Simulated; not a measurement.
# W3N4: straining the crystal, equal strain of all cell vectors

How does W3N4 answer equal strain of all cell vectors between -2 and +2 %? At each strain the shape is held and the atoms relax, within the symmetry that is left.

Computed with an electronic-structure code (DFT PBEsol, scalar-relativistic, plane waves, PAW, unless a step's input says otherwise).

4 further runs of the same task are left out: 4 set aside as unsound or not needed.

### Step 1. The starting structure

The structure is cubic, space group Pm-3m (No. 221). Conventional cell: a = 4.180 Å, b = 4.180 Å, c = 4.180 Å, α = 90.00°, β = 90.00°, γ = 90.00°. W (site symmetry 4/mmm) is surrounded by 6 N at 2.09 Å. N (site symmetry m-3m) has 6 W at 2.09 Å in its first shell of neighbours. N (site symmetry 4/mmm) has 4 W at 2.09 Å in its first shell of neighbours.

As a file:

```xyz
7
Lattice="4.1799 0.0000 0.0000 0.0000 4.1799 0.0000 0.0000 0.0000 4.1799" Properties=species:S:1:pos:R:3 pbc="T T T"
W     2.0899    2.0899    0.0000
W     0.0000    2.0899    2.0899
W     2.0899    0.0000    2.0899
N     2.0899    2.0899    2.0899
N     2.0899    0.0000    0.0000
N     0.0000    2.0899    0.0000
N     0.0000    0.0000    2.0899
```

This cell was relaxed beforehand with the same method: volume 10.43 Å³/atom, gap on the mesh none (metal).

### Step 2. Reference cell for the strains

Input file input.yaml:

```yaml
crystal:
  lattice:
    - [4.1798687704, 0.0, 0.0]
    - [0.0, 4.1798687704, 0.0]
    - [0.0, 0.0, 4.1798687704]
  atoms:
    - { symbol: W, position: [0.5, 0.5, 0.0] }
    - { symbol: W, position: [0.0, 0.5, 0.5] }
    - { symbol: W, position: [0.5, 0.0, 0.5] }
    - { symbol: "N", position: [0.5, 0.5, 0.5] }
    - { symbol: "N", position: [0.5, 0.0, 0.0] }
    - { symbol: "N", position: [0.0, 0.5, 0.0] }
    - { symbol: "N", position: [0.0, 0.0, 0.5] }
basis:
  ecutwfc: 420
kpoints:
  mp_grid: { grid: [8, 8, 8] }
hamiltonian:
  xc: pbesol
scf:
  occupations: { method: gaussian, width: 0.1 }
output:
  forces: true
  stress: true
  eigenvalues: true
```

Started as:

```console
dft run input.yaml --threads 2 --pin off --max-ram 5120MiB --backend cpu --events-out ev --progress --plain --runs-dir out
```

Standard output, shortened:

```text
Warning: RAYON_NUM_THREADS=2 ignored (pool sized by the plan → 2); use --threads N
[...]
Pseudopotentials: kind: paw
Pseudopotential: W, paw, valence charge 14, recommended cutoff 420 eV (normal), W.paw
Pseudopotential: N, paw, valence charge 5, recommended cutoff 420 eV (normal), N.paw
Functional definition: PBEsol
[...]
Crystal: 7 atoms, lattice volume = 73.028 Å³
Basis set: ecut = 420 eV, 1365 PW (Γ), exchange–correlation on 60×60×60 points (8 copies of the dense FFT grid, shifted against one another)
Bands: 38, of which v1, the nominal top of the filled ones, is band 31 counted from 1 (30 counted from 0)
Symmetry: 48 space group operations
Space group: Pm-3m (ITA 221), of the structure as read, at distance tolerance 4.2e-5 Å
k-points: 35 of 512
[...]
SCF iter   1: F=—  HF=-32285.218892 eV  |F-HF|=—  |Δ(HF+E_count)|=         —  Δρ=1.86e-2  dr2=2.51e-1  ethr=1.77e-3  ⟨swp⟩=6.9  Hψ=5619  notcnv=0
[...]
SCF iter   7: F=-32285.165703 eV  HF=-32285.165703 eV  |F-HF|=4.66e-10  |Δ(HF+E_count)|=   4.18e-9  Δρ=1.90e-6  dr2=1.41e-9  ethr=1.12e-10  ⟨swp⟩=2.7  Hψ=4671  notcnv=0
[...]
SCF converged after 7 iterations
Free energy (F): -32285.165703 eV
[...]
E sigma→0 (E₀):  -32285.151503 eV
Entropy (-TS):   -0.028400 eV (-4.057 meV/atom)
Fermi energy:    19.292982 eV
[...]
--- Forces (eV/Å), atoms counted from 1 ---
  atom   1  W      0.00000000    -0.00000000     0.00000000
  atom   2  W      0.00000000    -0.00000000     0.00000000
  atom   3  W      0.00000000    -0.00000000    -0.00000000
  atom   4  N      0.00000000     0.00000000     0.00000000
  atom   5  N     -0.00000000    -0.00000000    -0.00000000
  atom   6  N      0.00000000    -0.00000000     0.00000000
  atom   7  N      0.00000000     0.00000000     0.00000000
[...]
--- Stress (GPa, compression-positive) ---
       -0.003252       0.000000      -0.000000
       -0.000000      -0.003252       0.000000
        0.000000       0.000000      -0.003252
  P = ⅓ Tr σ = -0.0033 GPa (-0.033 kbar)
--- Band table (eV; the first three rows and the last of 35) ---
[...]
```

Run time: 2.8 s. Hardware: 2 threads of Arm Neoverse V2, shared host; peak memory 0.37 GiB.

The crystal is set up in a cell of 7 atoms whose axes suit the strains; its energy is the zero of the series.

### Step 3. The cell strained by -1.0 %

Changes to input.yaml since step 2:

```diff
@@ -2,5 +2,5 @@
   lattice:
-    - [4.1798687704, 0.0, 0.0]
-    - [0.0, 4.1798687704, 0.0]
-    - [0.0, 0.0, 4.1798687704]
+    - [4.1380700827, 0.0, 0.0]
+    - [0.0, 4.1380700827, 0.0]
+    - [0.0, 0.0, 4.1380700827]
   atoms:
```

Started as:

```console
dft run input.yaml --threads 2 --pin off --max-ram 5120MiB --backend cpu --events-out ev --progress --plain --runs-dir out
```

Standard output, shortened:

```text
Warning: RAYON_NUM_THREADS=2 ignored (pool sized by the plan → 2); use --threads N
[...]
[... 4 set-up lines as earlier in the session ...]
[...]
Crystal: 7 atoms, lattice volume = 70.859 Å³
Basis set: ecut = 420 eV, 1357 PW (Γ), exchange–correlation on 60×60×60 points (8 copies of the dense FFT grid, shifted against one another)
Bands: 38, of which v1, the nominal top of the filled ones, is band 31 counted from 1 (30 counted from 0)
[... 1 set-up line as earlier in the session ...]
Space group: Pm-3m (ITA 221), of the structure as read, at distance tolerance 4.1e-5 Å
k-points: 35 of 512
[...]
SCF iter   1: F=—  HF=-32285.139926 eV  |F-HF|=—  |Δ(HF+E_count)|=         —  Δρ=1.90e-2  dr2=2.49e-1  ethr=1.77e-3  ⟨swp⟩=6.9  Hψ=5652  notcnv=0
[...]
SCF iter   7: F=-32285.086650 eV  HF=-32285.086650 eV  |F-HF|=1.77e-9  |Δ(HF+E_count)|=   5.21e-9  Δρ=2.50e-6  dr2=3.13e-9  ethr=1.39e-10  ⟨swp⟩=2.6  Hψ=4896  notcnv=0
[...]
SCF converged after 7 iterations
Free energy (F): -32285.086650 eV
[...]
E sigma→0 (E₀):  -32285.072605 eV
Entropy (-TS):   -0.028089 eV (-4.013 meV/atom)
Fermi energy:    20.013313 eV
[...]
--- Forces (eV/Å), atoms counted from 1 ---
  atom   1  W      0.00000000     0.00000000     0.00000000
  atom   2  W      0.00000000     0.00000000     0.00000000
  atom   3  W      0.00000000    -0.00000000     0.00000000
  atom   4  N      0.00000000    -0.00000000    -0.00000000
  atom   5  N      0.00000000    -0.00000000    -0.00000000
  atom   6  N      0.00000000     0.00000000    -0.00000000
  atom   7  N      0.00000000     0.00000000     0.00000000
[...]
--- Stress (GPa, compression-positive) ---
       12.029671      -0.000000       0.000000
        0.000000      12.029671       0.000000
       -0.000000       0.000000      12.029671
  P = ⅓ Tr σ = 12.0297 GPa (120.297 kbar)
--- Band table (eV; the first three rows and the last of 35) ---
[...]
```

It took 2.7 s on 2 threads of Arm Neoverse V2, shared host; peak memory 0.37 GiB.

The cell is held at each strain. Atoms start from the nearest strain of the same sign that is done. Symmetry fixes all atoms here, so a single point is enough.

### Step 4. The cell strained by +1.0 %

Changes to input.yaml since step 3:

```diff
@@ -2,5 +2,5 @@
   lattice:
-    - [4.1380700827, 0.0, 0.0]
-    - [0.0, 4.1380700827, 0.0]
-    - [0.0, 0.0, 4.1380700827]
+    - [4.2216674581, 0.0, 0.0]
+    - [0.0, 4.2216674581, 0.0]
+    - [0.0, 0.0, 4.2216674581]
   atoms:
```

Started as:

```console
dft run input.yaml --threads 2 --pin off --max-ram 5120MiB --backend cpu --events-out ev --progress --plain --runs-dir out
```

Standard output, shortened:

```text
Warning: RAYON_NUM_THREADS=2 ignored (pool sized by the plan → 2); use --threads N
[...]
[... 4 set-up lines as earlier in the session ...]
[...]
Crystal: 7 atoms, lattice volume = 75.241 Å³
Basis set: ecut = 420 eV, 1419 PW (Γ), exchange–correlation on 60×60×60 points (8 copies of the dense FFT grid, shifted against one another)
Bands: 38, of which v1, the nominal top of the filled ones, is band 31 counted from 1 (30 counted from 0)
[... 2 set-up lines as earlier in the session ...]
k-points: 35 of 512
[...]
SCF iter   1: F=—  HF=-32285.146206 eV  |F-HF|=—  |Δ(HF+E_count)|=         —  Δρ=1.85e-2  dr2=2.60e-1  ethr=1.77e-3  ⟨swp⟩=6.5  Hψ=5570  notcnv=0
[...]
SCF iter   7: F=-32285.091923 eV  HF=-32285.091923 eV  |F-HF|=2.44e-10  |Δ(HF+E_count)|=  3.64e-10  Δρ=1.81e-6  dr2=1.42e-9  ethr=9.16e-11  ⟨swp⟩=2.6  Hψ=4575  notcnv=0
[...]
SCF converged after 7 iterations
Free energy (F): -32285.091923 eV
[...]
E sigma→0 (E₀):  -32285.077491 eV
Entropy (-TS):   -0.028865 eV (-4.124 meV/atom)
Fermi energy:    18.596865 eV
[...]
--- Forces (eV/Å), atoms counted from 1 ---
  atom   1  W      0.00000000     0.00000000     0.00000000
  atom   2  W      0.00000000    -0.00000000    -0.00000000
  atom   3  W      0.00000000    -0.00000000     0.00000000
  atom   4  N      0.00000000    -0.00000000     0.00000000
  atom   5  N     -0.00000000    -0.00000000     0.00000000
  atom   6  N      0.00000000    -0.00000000     0.00000000
  atom   7  N      0.00000000     0.00000000    -0.00000000
[...]
--- Stress (GPa, compression-positive) ---
      -10.420657       0.000000      -0.000000
        0.000000     -10.420657       0.000000
        0.000000       0.000000     -10.420657
  P = ⅓ Tr σ = -10.4207 GPa (-104.207 kbar)
--- Band table (eV; the first three rows and the last of 35) ---
[...]
```

Wall time 2.8 s (2 threads of Arm Neoverse V2, shared host); peak memory 0.38 GiB.

### Step 5. The cell strained by -2.0 %

Changes to input.yaml since step 4:

```diff
@@ -2,5 +2,5 @@
   lattice:
-    - [4.2216674581, 0.0, 0.0]
-    - [0.0, 4.2216674581, 0.0]
-    - [0.0, 0.0, 4.2216674581]
+    - [4.096271395, 0.0, 0.0]
+    - [0.0, 4.096271395, 0.0]
+    - [0.0, 0.0, 4.096271395]
   atoms:
```

Started as:

```console
dft run input.yaml --threads 2 --pin off --max-ram 5120MiB --backend cpu --events-out ev --progress --plain --runs-dir out
```

Standard output, shortened:

```text
Warning: RAYON_NUM_THREADS=2 ignored (pool sized by the plan → 2); use --threads N
[...]
[... 4 set-up lines as earlier in the session ...]
[...]
Crystal: 7 atoms, lattice volume = 68.733 Å³
Basis set: ecut = 420 eV, 1357 PW (Γ), exchange–correlation on 60×60×60 points (8 copies of the dense FFT grid, shifted against one another)
Bands: 38, of which v1, the nominal top of the filled ones, is band 31 counted from 1 (30 counted from 0)
[... 2 set-up lines as earlier in the session ...]
k-points: 35 of 512
[...]
SCF iter   1: F=—  HF=-32284.892861 eV  |F-HF|=—  |Δ(HF+E_count)|=         —  Δρ=1.97e-2  dr2=2.55e-1  ethr=1.77e-3  ⟨swp⟩=7.1  Hψ=5652  notcnv=0
[...]
SCF iter   7: F=-32284.837663 eV  HF=-32284.837663 eV  |F-HF|=3.87e-9  |Δ(HF+E_count)|=   1.56e-8  Δρ=3.51e-6  dr2=6.23e-9  ethr=1.61e-10  ⟨swp⟩=10.0  Hψ=5992  notcnv=0
[...]
SCF converged after 7 iterations
Free energy (F): -32284.837663 eV
[...]
E sigma→0 (E₀):  -32284.823683 eV
Entropy (-TS):   -0.027960 eV (-3.994 meV/atom)
Fermi energy:    20.758725 eV
[...]
--- Forces (eV/Å), atoms counted from 1 ---
  atom   1  W      0.00000000    -0.00000000    -0.00000000
  atom   2  W      0.00000000     0.00000000     0.00000000
  atom   3  W      0.00000000    -0.00000000    -0.00000000
  atom   4  N      0.00000000    -0.00000000    -0.00000000
  atom   5  N     -0.00000000     0.00000000     0.00000000
  atom   6  N      0.00000000     0.00000000     0.00000000
  atom   7  N     -0.00000000    -0.00000000     0.00000000
[...]
--- Stress (GPa, compression-positive) ---
       25.875089      -0.000000       0.000000
       -0.000000      25.875089       0.000000
        0.000000       0.000000      25.875089
  P = ⅓ Tr σ = 25.8751 GPa (258.751 kbar)
--- Band table (eV; the first three rows and the last of 35) ---
[...]
```

Wall time 2.3 s (2 threads of Arm Neoverse V2, shared host); peak memory 0.37 GiB.

### Step 6. The cell strained by +2.0 %

Changes to input.yaml since step 5:

```diff
@@ -2,5 +2,5 @@
   lattice:
-    - [4.096271395, 0.0, 0.0]
-    - [0.0, 4.096271395, 0.0]
-    - [0.0, 0.0, 4.096271395]
+    - [4.2634661458, 0.0, 0.0]
+    - [0.0, 4.2634661458, 0.0]
+    - [0.0, 0.0, 4.2634661458]
   atoms:
@@ -25 +25,5 @@
   eigenvalues: true
+  write_density: true
+  write_potential: true
+  elf: true
+  volumetric_format: npy
```

Started as:

```console
dft run input.yaml --threads 2 --pin off --max-ram 5120MiB --backend cpu --events-out ev --progress --plain --runs-dir out
```

Standard output:

```text
Warning: RAYON_NUM_THREADS=2 ignored (pool sized by the plan → 2); use --threads N
Engine: dft, aarch64-unknown-linux-gnu
[... 4 set-up lines as earlier in the session ...]
  exchange = pbesol_x
  correlation = pbesol_c
Crystal: 7 atoms, lattice volume = 77.498 Å³
Basis set: ecut = 420 eV, 1503 PW (Γ), exchange–correlation on 60×60×60 points (8 copies of the dense FFT grid, shifted against one another)
Bands: 38, of which v1, the nominal top of the filled ones, is band 31 counted from 1 (30 counted from 0)
[... 1 set-up line as earlier in the session ...]
Space group: Pm-3m (ITA 221), of the structure as read, at distance tolerance 4.3e-5 Å
k-points: 35 of 512
Non-local potential: W, projectors of the file, l = 0: 3, l = 1: 2, l = 2: 2, l = 3: 1
Non-local potential: N, projectors of the file, l = 0: 2, l = 1: 2, l = 2: 1
PAW form: soft (Blöchl's): semilocal exchange-correlation on the pseudo side does not see the compensation charge
PAW frozen core: W, regenerated for the run's functional, and the local potential with it (the file was generated under x = pbe(κ = 0.804, μ = 0.2195149727645171), c = pbe(β = 0.06672455060314922))
PAW frozen core: N, regenerated for the run's functional, and the local potential with it (the file was generated under x = pbe(κ = 0.804, μ = 0.2195149727645171), c = pbe(β = 0.06672455060314922))
PAW one-centre angular grid: W, 590 points (default); XC on 64 Gauss nodes
PAW one-centre angular grid: N, 110 points (default); XC on 64 Gauss nodes
Initial density: superposition of atomic densities (neutral atoms: chi_scale 0, normalization atom), corrected by the library's trained network
Initial wavefunctions: pseudopotential atomic-orbital guess
Functional: x = pbesol(κ = 0.804, μ = 0.12345679012345678), c = pbesol(β = 0.046)
SCF iter   1: F=—  HF=-32284.935351 eV  |F-HF|=—  |Δ(HF+E_count)|=         —  Δρ=1.84e-2  dr2=2.68e-1  ethr=1.77e-3  ⟨swp⟩=6.1  Hψ=5482  notcnv=0
preconditioner: auto → LDOS  [metal: Δε(μ)=0.020 eV  Ē_g=8.824 eV  σ=0.100 eV  W_gap=0.11  n_scr=26 (ndim 8)  ℏωp=26.0 eV  f_vac=0.019  D(μ)=6.20/eV (n_scr^D=80)  β→1.0]
SCF iter   2: F=—  HF=-32284.895610 eV  |F-HF|=—  |Δ(HF+E_count)|=   3.97e-2  Δρ=1.07e-2  dr2=6.90e-2  ethr=4.33e-4  ⟨swp⟩=2.0  Hψ=2379  notcnv=0  defer=32
SCF iter   3: F=—  HF=-32284.882119 eV  |F-HF|=—  |Δ(HF+E_count)|=   1.35e-2  Δρ=3.12e-3  dr2=1.05e-2  ethr=1.11e-4  ⟨swp⟩=2.0  Hψ=2058  notcnv=0  defer=32
SCF iter   4: F=—  HF=-32284.879896 eV  |F-HF|=—  |Δ(HF+E_count)|=   2.22e-3  Δρ=8.04e-4  dr2=5.89e-4  ethr=1.70e-5  ⟨swp⟩=2.0  Hψ=1901  notcnv=0  defer=32
SCF iter   5: F=—  HF=-32284.879783 eV  |F-HF|=—  |Δ(HF+E_count)|=   1.13e-4  Δρ=7.16e-5  dr2=3.61e-6  ethr=9.49e-7  ⟨swp⟩=2.0  Hψ=1944  notcnv=0  defer=32
SCF iter   6: F=—  HF=-32284.879953 eV  |F-HF|=—  |Δ(HF+E_count)|=   1.69e-4  Δρ=8.91e-6  dr2=3.46e-8  ethr=1.61e-10  ⟨swp⟩=13.7  Hψ=11819  notcnv=0
SCF iter   7: F=-32284.879953 eV  HF=-32284.879953 eV  |F-HF|=1.75e-10  |Δ(HF+E_count)|=   8.25e-9  Δρ=1.73e-6  dr2=8.95e-10  ethr=5.59e-11  ⟨swp⟩=6.9  Hψ=8522  notcnv=0
SCF 1 converged in 7 iterations: F = -32284.879953 eV  dr2 = 8.95e-10
SCF converged after 7 iterations
Free energy (F): -32284.879953 eV
Harris-Foulkes:  -32284.879953 eV  (|F-HF|=1.75e-10)
Internal energy: -32284.850536 eV  (E = F + TS)
E sigma→0 (E₀):  -32284.865244 eV
Entropy (-TS):   -0.029417 eV (-4.202 meV/atom)
Fermi energy:    17.924040 eV
--- Per-component energies (eV) ---
  E_band       = -344.495908
  E_kinetic    = 1865.255592
  E_local      = -3056.865352  (includes V_loc(G=0)·N_el)
  E_nonlocal   = 188.691145
  E_hartree    = 1064.696088
  E_xc         = -1029.968344
  E_vxc        = -1015.047352  (∫ρ·V_xc dr)
  E_paw        = -25796.065817  (= ΣΔE_a)
  E_vpaw       = -455.923059  (= ΣTr[D̂ρ^β])
  E_aug_tail   = 0.000308  (compensation charges beyond the density's cutoff)
  E_ewald      = -5521.371928
  E_core_change = 0.777772  (= ΣΔE_core)
  E_smearing   = -0.029417  (= −TS)
  E_closure    = -0.000000  (closes the sum)
  Σ components = -32284.879953   (vs F -32284.879953, Δ=0.00e0)
--- Forces (eV/Å), atoms counted from 1 ---
  atom   1  W      0.00000000     0.00000000    -0.00000000
  atom   2  W      0.00000000     0.00000000     0.00000000
  atom   3  W     -0.00000000    -0.00000000    -0.00000000
  atom   4  N      0.00000000    -0.00000000     0.00000000
  atom   5  N      0.00000000    -0.00000000     0.00000000
  atom   6  N      0.00000000     0.00000000    -0.00000000
  atom   7  N      0.00000000    -0.00000000    -0.00000000
  max |Σ_I F_I| component: 6.23e-29 eV/Å
--- Stress (GPa, compression-positive) ---
      -19.403865      -0.000000       0.000000
        0.000000     -19.403865       0.000000
        0.000000       0.000000     -19.403865
  P = ⅓ Tr σ = -19.4039 GPa (-194.039 kbar)
--- Band table (eV; the first three rows and the last of 35) ---
  k-point 0: bands = ["-57.7660", "-57.7108", "-57.7108", "-22.3288", "-22.3288", "-22.3288", "-21.8861", "-21.8861", "-21.8861", "-21.7963", "-21.7963", "-21.7963", "-1.0920", "1.1415", "2.1429", "2.1429", "11.5583", "11.5583", "11.5583", "12.7528", "12.7528", "12.7528", "13.9202", "13.9202", "13.9202", "14.6175", "14.6175", "14.6175", "16.0060", "16.0060", "16.0060", "17.1380", "17.1380", "17.1380", "17.5869", "17.5869", "19.1745", "20.3775"]
  k-point 1: bands = ["-57.7641", "-57.7127", "-57.7108", "-22.3197", "-22.3197", "-22.3148", "-21.8891", "-21.8891", "-21.8881", "-21.8165", "-21.8027", "-21.8027", "-0.9842", "1.2278", "2.1444", "2.2504", "11.1575", "11.4879", "11.4879", "12.4859", "12.4859", "12.7966", "13.1980", "13.9035", "14.2194", "14.2194", "14.8059", "14.8059", "15.5763", "15.5811", "15.5811", "17.0305", "17.6438", "17.6967", "17.6967", "18.5154", "19.5453", "20.2816"]
  k-point 2: bands = ["-57.7590", "-57.7178", "-57.7108", "-22.2964", "-22.2964", "-22.2754", "-21.8994", "-21.8994", "-21.8929", "-21.8708", "-21.8168", "-21.8168", "-0.7054", "1.4482", "2.1447", "2.5298", "10.2609", "11.3178", "11.3178", "11.8686", "12.1452", "12.1452", "12.5806", "12.9097", "14.3374", "14.3374", "15.0190", "15.0190", "15.1601", "15.6694", "15.6694", "16.7694", "17.7362", "18.5769", "18.5769", "19.6299", "19.9322", "19.9413"]
  k-point 34: bands = ["-57.7291", "-57.7291", "-57.7291", "-22.6695", "-22.1666", "-22.1666", "-22.1666", "-21.9324", "-21.9324", "-21.6984", "-21.6984", "-21.6984", "1.4653", "3.5142", "3.5142", "3.5142", "7.5390", "7.5390", "7.5390", "9.8528", "10.5329", "10.5329", "10.5329", "10.6446", "10.6446", "10.6446", "15.3038", "15.3038", "18.9108", "18.9108", "18.9108", "19.4161", "19.4161", "19.4161", "20.3425", "20.3425", "20.6453", "23.1444"]
```

Run time: 3.8 s. Hardware: 2 threads of Arm Neoverse V2, shared host; peak memory 0.38 GiB.

Density in a lattice plane of the grid's cell (edges 4.26 and 4.26 Å, at 0.500 of the third edge), which holds W and N.

Values in e/Å³, 12 rows by 12 columns:
```
3.10 2.22 0.94 0.60 1.81 4.61 5.17 4.61 1.81 0.60 0.94 2.22
1.27 0.94 0.52 0.38 0.71 1.81 2.51 1.81 0.71 0.38 0.52 0.94
0.75 0.60 0.38 0.30 0.37 0.58 0.73 0.58 0.37 0.30 0.38 0.60
2.52 1.81 0.71 0.37 0.50 0.92 1.27 0.92 0.50 0.37 0.71 1.81
5.17 4.61 1.81 0.58 0.92 2.23 3.13 2.23 0.92 0.58 1.81 4.61
3.53 5.17 2.51 0.73 1.27 3.13 3.51 3.13 1.27 0.73 2.51 5.17
5.17 4.61 1.81 0.58 0.92 2.23 3.13 2.23 0.92 0.58 1.81 4.61
2.52 1.81 0.71 0.37 0.50 0.92 1.27 0.92 0.50 0.37 0.71 1.81
0.75 0.60 0.38 0.30 0.37 0.58 0.73 0.58 0.37 0.30 0.38 0.60
1.27 0.94 0.52 0.38 0.71 1.81 2.51 1.81 0.71 0.38 0.52 0.94
3.10 2.22 0.94 0.60 1.81 4.61 5.17 4.61 1.81 0.60 0.94 2.22
3.48 3.10 1.27 0.75 2.52 5.17 3.53 5.17 2.52 0.75 1.27 3.10
```
Columns run along the first of these edges and rows up along the second, over one cell in 12 and 12 even steps from the bottom left corner. Atoms in the plane (fractional): W at (0.50, 0.00), W at (0.00, 0.50), N at (0.50, 0.50), N at (0.00, 0.00).

ELF in the same plane.

Values, 12 rows by 12 columns:
```
0.54 0.74 0.71 0.26 0.48 0.69 0.46 0.69 0.48 0.26 0.71 0.74
0.75 0.71 0.53 0.26 0.26 0.48 0.53 0.48 0.26 0.26 0.53 0.71
0.27 0.26 0.26 0.24 0.22 0.23 0.25 0.23 0.22 0.24 0.26 0.26
0.53 0.48 0.26 0.22 0.47 0.68 0.74 0.68 0.47 0.22 0.26 0.48
0.47 0.69 0.48 0.23 0.68 0.73 0.52 0.73 0.68 0.23 0.48 0.69
0.00 0.46 0.53 0.25 0.74 0.52 0.00 0.52 0.74 0.25 0.53 0.46
0.47 0.69 0.48 0.23 0.68 0.73 0.52 0.73 0.68 0.23 0.48 0.69
0.53 0.48 0.26 0.22 0.47 0.68 0.74 0.68 0.47 0.22 0.26 0.48
0.27 0.26 0.26 0.24 0.22 0.23 0.25 0.23 0.22 0.24 0.26 0.26
0.75 0.71 0.53 0.26 0.26 0.48 0.53 0.48 0.26 0.26 0.53 0.71
0.54 0.74 0.71 0.26 0.48 0.69 0.46 0.69 0.48 0.26 0.71 0.74
0.01 0.54 0.75 0.27 0.53 0.47 0.00 0.47 0.53 0.27 0.75 0.54
```
Columns run along the first of these edges and rows up along the second, over one cell in 12 and 12 even steps from the bottom left corner. Atoms in the plane (fractional): W at (0.50, 0.00), W at (0.00, 0.50), N at (0.50, 0.50), N at (0.00, 0.00).

Both are smooth fields of the valence electrons: close to the nuclei they are not physical.

The highest ELF values outside the cores: 0.81 in the shell around N, 0.6 Å from N.

### Step 7. Energy and stress against strain (a metal throughout)

Lengths are those of the vectors of the cell that was run; stresses in GPa:

```tsv
strain (%)	ΔE (meV/atom)	a (Å)	b (Å)	c (Å)	σxx	σyy	σzz
-2.0	46.8	4.096	4.096	4.096	25.88	25.88	25.88
-1.0	11.3	4.138	4.138	4.138	12.03	12.03	12.03
+0.0	0.0	4.180	4.180	4.180	0.00	0.00	0.00
+1.0	10.6	4.222	4.222	4.222	-10.42	-10.42	-10.42
+2.0	40.9	4.263	4.263	4.263	-19.40	-19.40	-19.40
```

ΔE is over the unstrained cell. Stress in GPa, positive in compression, on the Cartesian axes of the input. 

### Step 8. Outcome

| quantity | value |
| --- | --- |
| largest energy cost | 46.8 meV/atom at -2.0 % |
| (1/V) d²E/dε² at zero strain, cubic fit | 3370 GPa |

In words: From the curvature follows nine times the bulk modulus at fixed shape: 3370 GPa. Compression by 2 % costs 46.8 meV/atom and stretching 40.9. Spin-orbit coupling is left out for W.
